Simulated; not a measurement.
Bulk crystal (SiGe) after relaxation:

```cif
data_structure
_symmetry_space_group_name_H-M 'F-43m'
_symmetry_Int_Tables_number 216
_cell_length_a 5.5409
_cell_length_b 5.5409
_cell_length_c 5.5409
_cell_angle_alpha 90.000
_cell_angle_beta 90.000
_cell_angle_gamma 90.000
_cell_volume 170.11
loop_
_atom_site_label
_atom_site_type_symbol
_atom_site_symmetry_multiplicity
_atom_site_Wyckoff_symbol
_atom_site_fract_x
_atom_site_fract_y
_atom_site_fract_z
_atom_site_occupancy
Si1 Si 4 a 0.00000 0.00000 0.00000 1
Ge1 Ge 4 c 0.25000 0.25000 0.25000 1
```

Miller indices refer to the conventional cell of F-43m (No. 216), a = 5.541 Å, b = 5.541 Å, c = 5.541 Å, α = 90.00°, β = 90.00°, γ = 90.00°. The bulk's gap is 0.46 eV.

The (100) slab of 9 planes, 11.1 Å thick with 15 Å of vacuum as cut; outer planes Ge (top) and Ge (bottom).

The calculation used DFT PBEsol, scalar-relativistic, plane waves, PAW. Cutoff 420 eV; k points 9×9×1 on the computed 9-atom cell (Γ-centred); Gaussian smearing, width 0.05 eV; no spin polarisation. A dipole correction removes the field between periodic images along c.

The slab isn't stoichiometric (Si4Ge5), so its surface energy depends on the chemical potentials; it is given with the excess atoms taken from the element's standard state, a limit at which the compound may itself be unstable, so the figure can be too low. This cut of an insulator is polar or leaves open shells, so the slab is metallic here; real surfaces compensate by reconstruction or adsorbates.

Results for the relaxed slab:

```json
{"Surface energy with the excess atoms taken from the elements": "1.73 J/m²", "Gap of the slab on the mesh": "none (metal or semimetal)", "Work function": "5.26 eV"}
```

Relaxation lowers the energy by 0.001 J/m² a face; the largest move is 0.014 Å.

```
plane (bottom to top) atoms spacing to next, bulk (Å) relaxed (Å) change (%)
                    1     Ge                      1.385        1.405        +1.5
                    2     Si                      1.385        1.384        -0.1
                    3     Ge                      1.385        1.378        -0.5
                    4     Si                      1.385        1.386        +0.1
                    5     Ge                      1.385        1.386        +0.1
                    6     Si                      1.385        1.378        -0.5
                    7     Ge                      1.385        1.384        -0.1
                    8     Si                      1.385        1.405        +1.5
                    9     Ge
```

Gaps are read on the k points sampled, so a band crossing between them can be missed.

Cost: 6 of the runs behind this (inputs of 2 to 9 atoms) took 0.85 s to 2.8 min of wall time each (median 10 s), on 1 to 4 threads (processor not recorded). Of these: PBEsol cell relaxation (2 atoms), 13 s on one thread; PBEsol single point (2 runs, 2 to 9 atoms), 8.3 to 70 s each on one thread; PBEsol relaxation (9 atoms), 2.8 min on one thread. Launch command of the longest: `dft run input.yaml --threads 1 --pin off --max-ram 3072MiB --backend cpu --events-out ev --progress --plain --runs-dir out`. The times give a sense of scale, and aren't a controlled comparison. The program was a development build.
